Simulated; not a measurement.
# TiMo under changes of volume

One of the cells (15.989 Å³/atom); the others are scaled copies at fixed shape and fractional positions:

```
Mo Ti
1.0
     1.59357   -2.36042    0.00000
     1.59357    2.36042    0.00000
     0.00000    0.00000    4.25072
Mo Ti
1 1
Direct
  0.00000 0.00000 0.00000
  0.50000 0.50000 0.50000
```

The cell comes from a database or a generator and needn't be the stable form of this composition.

| Item | Value |
| --- | --- |
| Program | unnamed code |
| Functional | PBE |
| Potentials or basis | all-electron LAPW, scalar-relativistic |
| Cutoff | 283 eV (chosen from the basis error) |
| Basis error allowed | 0.0005 eV/atom |
| k mesh | 10 × 10 × 6 |
| Occupations | fermi-dirac, width 0.05 eV |
| Spin | no spin polarisation |

```csv
volume (Å³/atom),energy over the lowest point (meV/atom),pressure (GPa)
15.030,?,?
15.350,13.31,7.4
15.669,2.85,3.4
15.989,0.00,-0.3
16.309,4.06,-3.6
16.629,14.41,-6.6
16.948,30.48,-9.3
```

**Question.** What does the run at 15.030 Å³/atom give?

**Answer.** Energy over the lowest point 32.16 meV/atom; pressure 11.8 GPa.

Worked out: A Birch-Murnaghan fit of order 3 (a polynomial in V^(-2/3)) to the other rows has its minimum at 15.96 Å³/atom with B0 = V·E''(V) = 175 GPa and B' = 3.7 at fixed shape and positions, which overstates the stiffness. It gives 32.15 meV/atom at 15.030 Å³/atom, against the run's 32.16, and -dE/dV = 11.7 GPa, against 11.8.

Energies are extrapolated to zero smearing.

Cost: 7 timed runs behind this (PBE single point; inputs of 2 atoms) needed 54 to 61 s of wall time each (median 58 s), on one thread of Arm Neoverse N1. Launch command: `dft run input.yaml --threads 1 --pin off --max-ram 3072MiB --backend cpu --events-out ev --progress --plain --runs-dir out`. The hosts were shared, so the times are rough. The program was a development build.
